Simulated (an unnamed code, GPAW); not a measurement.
## Cost and result for the band gap of Zn2SeS

Space group P-4m2 (No. 115). a = 3.909 Å, b = 3.909 Å, c = 5.522 Å, α = 90.00°, β = 90.00°, γ = 90.00°
```
atom  site  symmetry       x       y       z
  Se    1d      -4m2  0.0000  0.0000  0.5000
  Zn    2g      2mm.  0.0000  0.5000  0.2369
   S    1b      -4m2  0.5000  0.5000  0.0000
```

The cell comes from a database or a generator and needn't be the stable form of this composition.

| rung | level | program and potentials | cutoff (eV) | k mesh | task | core time | chip | band gap (eV) | notes |
| --- | --- | --- | --- | --- | --- | --- | --- | --- | --- |
| LDA | LDA | unnamed code, all-electron LAPW, scalar-relativistic | - | 7 × 7 × 5 | band structure | 86 s | Arm Neoverse V2 | 1.37 | - |
| GGA | PBEsol | unnamed code, all-electron LAPW, scalar-relativistic | - | 7 × 7 × 5 | band structure | 87 s | Arm Neoverse V2 | 1.49 | - |
| GGA | PBEsol | GPAW, PAW data sets generated for this functional | 600 | 6 × 6 × 4 | band structure | - | Intel Xeon Platinum 8259CL Skylake/Cascade Lake | 1.49 | - |
| meta-GGA | r2SCAN | GPAW, GPAW PAW data sets (gpaw-data 1.2.1) | 600 | 6 × 6 × 4 | band structure | - | Arm Neoverse V2 | 2.17 | potentials made for PBE |
| LDA | LDA | GPAW, the program's PAW data sets (release 1.2.1) made for this functional | 450 | 6 × 6 × 4 | dielectric tensor | - | Arm Neoverse V1 | (a) | - |

Times are single runs on shared hosts, so they are rough; meshes, cutoffs and the tasks' sizes weigh on the time. All rows: no spin polarisation. Gaps are the least found on the k mesh or the band path, and a mesh can miss the band edges. Meshes differ between rows, which moves values too. All levels ran on this one cell, unrelaxed unless noted. Meshes are those of the run's cell of 4 atoms unless a note names another. Runs on faulty files, with rough fits or with known faults for this quantity aren't shown. PBE isn't shown for this crystal. No row holds spin-orbit coupling.

Problem. Estimate the value left out from the other rows.

Solution. (a) 1.38 eV.
